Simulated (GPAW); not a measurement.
SiO2:

```
Si O
1.0
     3.97557    2.29530    2.61654
    -3.97557    2.29530    2.61654
     0.00000   -4.59060    2.61654
Si O
3 6
Cartesian
  -0.8574 -1.4851 3.9248
  -0.8574 1.4851 3.9248
  1.7148 0.0000 3.9248
  -1.3237 2.2953 2.6165
  2.6496 -0.0013 2.6165
  -1.3259 -2.2940 2.6165
  0.7574 1.3118 3.9248
  0.7574 -1.3118 3.9248
  -1.5148 0.0000 3.9248
```

The cell comes from a database or a generator and needn't be the stable form of this composition.

```yaml
Program: GPAW 26.7.0
Task: relaxation of cell and atoms
Functional: PBE
Dispersion: D3(BJ)
Potentials_or_basis: GPAW PAW data sets (gpaw-data 1.2.1)
Cutoff: 800 eV
Basis: pw
k_mesh: 3 × 3 × 3
Occupations: fermi-dirac, width 0.05 eV
Spin: no spin polarisation
```

At the start: pressure 5.7 GPa; volume 15.92 Å³/atom.

Task: Where does the relaxation end?

Result: Over 12 steps the energy falls by 11.9 meV/atom and the volume is 16.26 Å³/atom (+2.2 %); space group R32 (No. 155, to 0.05 Å).

Step by step:
```csv
step,energy change (eV),largest force (eV/Å),pressure (GPa),volume (Å³)
1,0.0000,0.7245,5.68,143.26
2,-0.0432,0.4980,4.46,143.64
3,-0.0938,0.1212,1.26,144.75
4,-0.0963,0.1405,0.98,144.92
5,-0.1034,0.0973,0.19,145.56
6,-0.1045,0.0434,0.15,145.71
7,-0.1049,0.0448,0.22,145.76
8,-0.1052,0.0404,0.26,145.81
9,-0.1060,0.0647,0.27,145.97
10,-0.1068,0.0583,0.18,146.19
11,-0.1072,0.0251,0.04,146.35
12,-0.1072,0.0048,-0.02,146.37
```

Final structure:
```xyz
9
Lattice="3.9956 2.3069 2.6466 -3.9956 2.3069 2.6466 0.0000 -4.6137 2.6466" Properties=species:S:1:pos:R:3 pbc="T T T"
Si   -0.8635   -1.4957    3.9698
Si   -0.8635    1.4957    3.9698
Si    1.7270    0.0000    3.9698
O    -1.3613    2.3069    2.6466
O     2.6784    0.0255    2.6466
O    -1.3172   -2.3323    2.6466
O     0.7736    1.3399    3.9698
O     0.7736   -1.3399    3.9698
O    -1.5472    0.0000    3.9698
```

Caveat: the k mesh is coarse; the real-space grid changes only in steps as the cell moves.

A run of the PBE+D3(BJ) cell relaxation behind this (9 atoms in its input) took 8 min of wall time on one thread of Arm Neoverse V1. The host was shared with other jobs.
